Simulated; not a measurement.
# InP (P6_3mc): notebook, part 2 of 2

### 6 Single point, PBE, 25.21 Å³/atom (volume scaled by 0.98)

Contents of input.yaml:

```yaml
crystal:
  lattice:
    - [4.1401359134, 0.0, 0.0]
    - [-2.0700679567, 3.5854628761, 0.0]
    - [0.0, 0.0, 6.7940827132]
  atoms:
    - { symbol: In, position: [0.3333333333, 0.6666666667, 0.00019625] }
    - { symbol: In, position: [0.6666666667, 0.3333333333, 0.50019625] }
    - { symbol: P, position: [0.3333333333, 0.6666666667, 0.37480475] }
    - { symbol: P, position: [0.6666666667, 0.3333333333, 0.87480475] }
hamiltonian:
  xc: pbe
  pseudopotentials: { kind: nc, accuracy: standard }
kpoints:
  mp_grid: { grid: [7, 7, 4] }
scf:
  occupations: { method: fermi_dirac, width: 0.05 }
output:
  forces: true
  stress: true
  eigenvalues: true
```

Potentials or basis: PseudoDojo standard (PBE files).

Started as:

```
$ dft run input.yaml --threads 2 --pin off --max-ram 5120MiB --backend cpu --events-out ev --progress --plain --runs-dir out
```

Wall time 5.7 s (2 threads of Arm Neoverse V2, shared host); peak memory 0.45 GiB.

Results (log left out):

- Free energy: -3994.2678 eV
- Pressure: 3.3 GPa
- Largest force: 0.006 eV/Å
- Band gap on the k mesh: 0.77 eV, direct

Caveat: odd divisions of the mesh miss points on the zone boundary, where band edges often lie, so the gap on the mesh can be too wide; spin-orbit coupling is left out, which moves the levels of the heavy elements.

### 7 Single point, PBE, 25.73 Å³/atom

Edit input.yaml of step 6 so:

```diff
@@ -2,5 +2,5 @@
   lattice:
-    - [4.1401359134, 0.0, 0.0]
-    - [-2.0700679567, 3.5854628761, 0.0]
-    - [0.0, 0.0, 6.7940827132]
+    - [4.1681106533, 0.0, 0.0]
+    - [-2.0840553266, 3.6096897115, 0.0]
+    - [0.0, 0.0, 6.83999007]
   atoms:
```

Started as:

```
$ dft run input.yaml --threads 2 --pin off --max-ram 5120MiB --backend cpu --events-out ev --progress --plain --runs-dir out
```

It took 6.5 s on 2 threads of Arm Neoverse V2, shared host; peak memory 0.46 GiB.

Results (log left out):

- Free energy: -3994.3001 eV
- Pressure: 1.8 GPa
- Band gap on the k mesh: 0.65 eV, direct

Caveat: odd divisions of the mesh miss points on the zone boundary, where band edges often lie, so the gap on the mesh can be too wide; spin-orbit coupling is left out, which moves the levels of the heavy elements.

### 8 Single point, PBE, 26.24 Å³/atom (volume scaled by 1.02)

Edit input.yaml of step 7 so:

```diff
@@ -2,5 +2,5 @@
   lattice:
-    - [4.1681106533, 0.0, 0.0]
-    - [-2.0840553266, 3.6096897115, 0.0]
-    - [0.0, 0.0, 6.83999007]
+    - [4.1957148396, 0.0, 0.0]
+    - [-2.0978574197, 3.6335956381, 0.0]
+    - [0.0, 0.0, 6.8852893376]
   atoms:
```

Started as:

```
$ dft run input.yaml --threads 2 --pin off --max-ram 5120MiB --backend cpu --events-out ev --progress --plain --runs-dir out
```

Run time: 6.6 s. Hardware: 2 threads of Arm Neoverse V2, shared host; peak memory 0.46 GiB.

The run converged. Its results:

| Property | Result |
| --- | --- |
| Free energy | -3994.3151 eV |
| Pressure | 0.5 GPa |
| Largest force | 0.003 eV/Å |
| Band gap on the k mesh | 0.54 eV, direct |

Caveat: odd divisions of the mesh miss points on the zone boundary, where band edges often lie, so the gap on the mesh can be too wide; spin-orbit coupling is left out, which moves the levels of the heavy elements.

### 9 Single point, PBE, 26.76 Å³/atom (volume scaled by 1.04)

Edit input.yaml of step 8 so:

```diff
@@ -2,5 +2,5 @@
   lattice:
-    - [4.1957148396, 0.0, 0.0]
-    - [-2.0978574197, 3.6335956381, 0.0]
-    - [0.0, 0.0, 6.8852893376]
+    - [4.2229605046, 0.0, 0.0]
+    - [-2.1114802522, 3.6571910761, 0.0]
+    - [0.0, 0.0, 6.9300002615]
   atoms:
@@ -21 +21,5 @@
   eigenvalues: true
+  write_density: true
+  write_potential: true
+  elf: true
+  volumetric_format: npy
```

Potentials or basis: PseudoDojo standard (PBE files).

Started as:

```
$ dft run input.yaml --threads 2 --pin off --max-ram 5120MiB --backend cpu --events-out ev --progress --plain --runs-dir out
```

It took 10 s on 2 threads of Arm Neoverse V2, shared host; peak memory 0.49 GiB.

It converged, with:

```
Free energy            : -3994.3145 eV
Pressure               : -0.6 GPa
Largest force          : 0.007 eV/Å
Band gap on the k mesh : 0.43 eV, direct
```

Caveat: odd divisions of the mesh miss points on the zone boundary, where band edges often lie, so the gap on the mesh can be too wide; spin-orbit coupling is left out, which moves the levels of the heavy elements.

### 10 Single point, PBE, 27.27 Å³/atom (volume scaled by 1.06)

Edit input.yaml of step 9 so:

```diff
@@ -2,5 +2,5 @@
   lattice:
-    - [4.2229605046, 0.0, 0.0]
-    - [-2.1114802522, 3.6571910761, 0.0]
-    - [0.0, 0.0, 6.9300002615]
+    - [4.2498590674, 0.0, 0.0]
+    - [-2.1249295336, 3.6804859148, 0.0]
+    - [0.0, 0.0, 6.9741415806]
   atoms:
```

Started as:

```
$ dft run input.yaml --threads 2 --pin off --max-ram 5120MiB --backend cpu --events-out ev --progress --plain --runs-dir out
```

Wall time 10 s (2 threads of Arm Neoverse V2, shared host); peak memory 0.49 GiB.

It converged, with:

- Free energy: -3994.3000 eV
- Pressure: -1.6 GPa
- Largest force: 0.011 eV/Å
- Band gap on the k mesh: 0.32 eV, direct

Caveat: odd divisions of the mesh miss points on the zone boundary, where band edges often lie, so the gap on the mesh can be too wide; spin-orbit coupling is left out, which moves the levels of the heavy elements.

### 11 Equation of state, PBE

Potentials or basis: PseudoDojo standard.

No new run: the results of the series are fitted here.

What came out:

* Equilibrium volume: 26.48 Å³/atom
* Bulk modulus at fixed shape and positions: 59 GPa
* Pressure derivative of the bulk modulus: 4.7

Energy against volume, from the lowest point:
| volume (Å³/atom) | energy (meV/atom) |
| --- | --- |
| 24.184 | 43.18 |
| 24.699 | 24.80 |
| 25.213 | 11.84 |
| 25.728 | 3.75 |
| 26.242 | 0.00 |
| 26.757 | 0.15 |
| 27.272 | 3.78 |

Caveat: the cell was scaled at fixed shape and fractional positions, which overstates the stiffness of a crystal with free parameters, most of all of layers and chains.

### 12 The runs side by side

| task | level | potentials or basis | cutoff (eV) | smearing | points for each segment of the path | gap on the mesh (eV) |
| --- | --- | --- | --- | --- | --- | --- |
| band structure | PBEsol | built-in PAW | 420 | fermi-dirac 0.05 eV | 14 | 0.56 |
| Born charges | PBEsol | built-in PAW | 420 | fixed | - | 0.56 |
| equation of state | PBE | PseudoDojo standard | 952 | fermi-dirac 0.05 eV | - | - |

Alike in all rows: no spin polarisation; cell as given; k mesh 7 × 7 × 4.

Caveats: spin-orbit coupling is left out, which moves the levels of the heavy elements (some runs); the PAW data sets come from PBE, with cores solved anew for the run's functional, which leaves a small shift of forces and pressure (some runs); odd divisions of the mesh miss points on the zone boundary, where band edges often lie, so the gap on the mesh can be too wide (some runs); the cell was scaled at fixed shape and fractional positions, which overstates the stiffness of a crystal with free parameters, most of all of layers and chains (some runs).

Total energies depend on the potentials used, so only differences within one code and one set of settings carry meaning.
